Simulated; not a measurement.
The cell is the one relaxed in the Materials Project (mp-1055), not relaxed further here; entries there can be hypothetical.

CdSe: DFT, r2SCAN, all-electron LAPW, scalar-relativistic. What sets it apart from a plain run of this crystal: functional r2scan.

```yaml
crystal:
  lattice:
    - [0.0, 2.873958, 2.873958]
    - [2.873958, 0.0, 2.873958]
    - [2.873958, 2.873958, 0.0]
  atoms:
    - { symbol: Cd, position: [0.0, 0.0, 0.0] }
    - { symbol: Se, position: [0.5, 0.5, 0.5] }
kpoints:
  mp_grid: { grid: [11, 11, 11] }
  band_path:
    path:
      - [0.0, 0.0, 0.0]
      - [0.5, 0.0, 0.5]
      - [0.625, 0.25, 0.625]
      - [0.375, 0.375, 0.75]
      - [0.0, 0.0, 0.0]
      - [0.5, 0.5, 0.5]
      - [0.5, 0.25, 0.75]
      - [0.5, 0.0, 0.5]
    npoints: 5
scf:
  occupations: { method: fermi_dirac, width: 0.05 }
hamiltonian:
  xc: r2scan
  pseudopotentials: { kind: all_electron, lapw: { basis_error: 0.0005 } }
output:
  forces: true
  stress: true
  eigenvalues: true
```

Output (standing set-up lines are left out):

```
LAPW: plane waves up to 7.874 Å⁻¹, error target 5.0e-4 eV per atom; small_component_spin mean_spin; Se in spheres of 1.373 Å, 24 of its electrons in bands, Dirac shells []; Cd in spheres of 1.501 Å, 20 of its electrons in bands, Dirac shells []
Functional definition: r2SCAN
  parameter k0 = 0.174
  parameter k1 = 0.065
  parameter a1 = 4.9479
  exchange = r2scan_x(k0 = k0, k1 = k1, a1 = a1)
  correlation = r2scan_c
Basis set: ecut = 236.23358341919646 eV, 387 PW (Γ), exchange–correlation at level 3
Functional: x = r2scan, c = r2scan; τ floored in thin density (d = 2e-4 eV/Å³)
iter 1 solved again at ethr=2.59e-3 eV; its pass at ethr=1.00e-1 eV (dr2=1.14e0 eV) is discarded
SCF iter   1: F=—  HF=-218395.706143 eV  |F-HF|=—  |Δ(HF+E_count)|=         —  Δρ=3.34e-2  dr2=1.14e0  dr2_τ=2.98e-1  ethr=2.59e-3  ⟨swp⟩=2.0  Hψ=9637  notcnv=0
preconditioner: auto → none  [insulator: Δε(μ)=0.895 eV  Ē_g=13.333 eV  σ=0.050 eV  W_gap=1.00  n_scr=14 (ndim 8)  ℏωp=22.9 eV  f_vac=0.054  D(μ)=0.00/eV (n_scr^D=0)  ε∞_Penn≈3.9]
iter 2 solved again at ethr=1.70e-5 eV; its pass at ethr=2.59e-3 eV (dr2=7.47e-3 eV) is discarded
SCF iter   2: F=—  HF=-218395.372546 eV  |F-HF|=—  |Δ(HF+E_count)|=   3.34e-1  Δρ=5.04e-3  dr2=7.46e-3  dr2_τ=3.43e-1  ethr=1.70e-5  ⟨swp⟩=2.0  Hψ=7851  notcnv=0
SCF iter   3: F=—  HF=-218395.367475 eV  |F-HF|=—  |Δ(HF+E_count)|=         —  Δρ=4.37e-3  dr2=1.49e-2  dr2_τ=8.40e-3  ethr=1.70e-5  ⟨swp⟩=3.0  Hψ=5002  notcnv=0
the basis was enlarged: its passes take 932.0 KiB over the memory plan, 1 of 1 planned eigensolver slots
SCF iter   4: F=—  HF=-218395.377415 eV  |F-HF|=—  |Δ(HF+E_count)|=   9.94e-3  Δρ=2.14e-3  dr2=3.89e-3  dr2_τ=2.98e-3  ethr=1.70e-5  ⟨swp⟩=2.0  Hψ=4409  notcnv=0
SCF iter   5: F=—  HF=-218395.379553 eV  |F-HF|=—  |Δ(HF+E_count)|=   2.14e-3  Δρ=4.42e-4  dr2=1.46e-4  dr2_τ=2.71e-4  ethr=8.83e-6  ⟨swp⟩=2.0  Hψ=4539  notcnv=0
SCF iter   6: F=—  HF=-218395.379683 eV  |F-HF|=—  |Δ(HF+E_count)|=   1.30e-4  Δρ=5.96e-5  dr2=1.57e-6  dr2_τ=3.93e-6  ethr=3.33e-7  ⟨swp⟩=2.2  Hψ=4391  notcnv=0
SCF iter   7: F=-218395.379692 eV  HF=-218395.379692 eV  |F-HF|=2.81e-7  |Δ(HF+E_count)|=   8.82e-6  Δρ=1.22e-5  dr2=7.37e-8  dr2_τ=3.25e-8  ethr=3.57e-9  ⟨swp⟩=3.0  Hψ=4811  notcnv=0
SCF 1 converged in 7 iterations: F = -218395.379692 eV  dr2 = 7.37e-8
NSCF: frozen V_eff on 36 k-points
SCF converged after 7 iterations
Free energy (F): -218395.379692 eV
Harris-Foulkes:  -218395.379692 eV  (|F-HF|=2.81e-7)
Internal energy: -218395.378346 eV  (E = F + TS)
E sigma→0 (E₀):  -218395.379019 eV
Entropy (-TS):   -0.001346 eV (-0.673 meV/atom)
Fermi energy:    10.691196 eV
--- Per-component energies (eV) ---
  E_band       = -2053.762628
  E_kinetic    = 227187.281677
  E_xc         = -6641.434483
  E_electrostatic = -438941.225540  (all electrons and nuclei)
  E_smearing   = -0.001346  (= −TS)
  E_closure    = 0.000000  (closes the sum)
  Σ components = -218395.379692   (vs F -218395.379692, Δ=0.00e0)
  Basis errors (estimates in eV, not in F): energy 2.7e-4 per atom: plane waves 2.4e-4 (1.2e-4 summed), levels above the bands 5.0e-88, relativity 5.6e-8, radial functions 2.6e-5, core shells 6.5e-8; eigenvalues (radial functions only) 8.9e-7; not estimated: angular momenta, meshes, grids; target (lapw.basis_error) 5.0e-4; muffin-tin radii Se 1.373 Å, Cd 1.501 Å
--- Forces (eV/Å), atoms counted from 1 ---
  atom   1  Cd     0.00000000     0.00000000     0.00000000
  atom   2  Se     0.00000000    -0.00000000     0.00000000
  max |Σ_I F_I| component: 1.41e-30 eV/Å
--- Stress (GPa, compression-positive) ---
       -2.112016       0.000000       0.000000
        0.000000      -2.112016      -0.000000
        0.000000      -0.000000      -2.112016
  P = ⅓ Tr σ = -2.1120 GPa (-21.120 kbar)
--- Band table (eV; the first three rows and the last of 56) ---
  k-point 0: bands = ["-201.8910", "-139.4209", "-139.4209", "-139.4209", "-94.2196", "-54.3790", "-54.3790", "-54.3790", "-36.8672", "-36.8672", "-36.8626", "-36.8626", "-36.8626", "-2.7092", "2.3399", "2.3399", "2.3500", "2.3500", "2.3500", "9.9420", "9.9420", "9.9420", "11.2777", "19.7413", "19.7413", "19.7413", "21.1355"]
  k-point 1: bands = ["-201.8910", "-139.4209", "-139.4209", "-139.4209", "-94.2196", "-54.3790", "-54.3790", "-54.3790", "-36.8672", "-36.8672", "-36.8626", "-36.8626", "-36.8626", "-2.6483", "2.3224", "2.3224", "2.3457", "2.3593", "2.3593", "9.1122", "9.9809", "9.9809", "12.1041", "18.8899", "19.5719", "19.5719", "20.6039"]
  k-point 2: bands = ["-201.8910", "-139.4209", "-139.4209", "-139.4209", "-94.2196", "-54.3792", "-54.3790", "-54.3790", "-36.8672", "-36.8672", "-36.8626", "-36.8626", "-36.8626", "-2.4766", "2.2736", "2.2736", "2.3312", "2.3869", "2.3869", "7.9366", "10.0889", "10.0889", "13.2189", "17.8612", "18.6298", "18.6298", "20.6930"]
  k-point 55: bands = ["-201.8910", "-139.4209", "-139.4209", "-139.4209", "-94.2196", "-54.3795", "-54.3794", "-54.3792", "-36.8673", "-36.8671", "-36.8625", "-36.8625", "-36.8623", "-1.8146", "2.2357", "2.3418", "2.3802", "2.5228", "2.8781", "7.1627", "7.3054", "8.1574", "13.7410", "17.0188", "18.3976", "18.8035", "22.7868"]
```

Timing: the run behind this (2 atoms in its input) took 21 s on one thread (processor not recorded). The program was a development build.
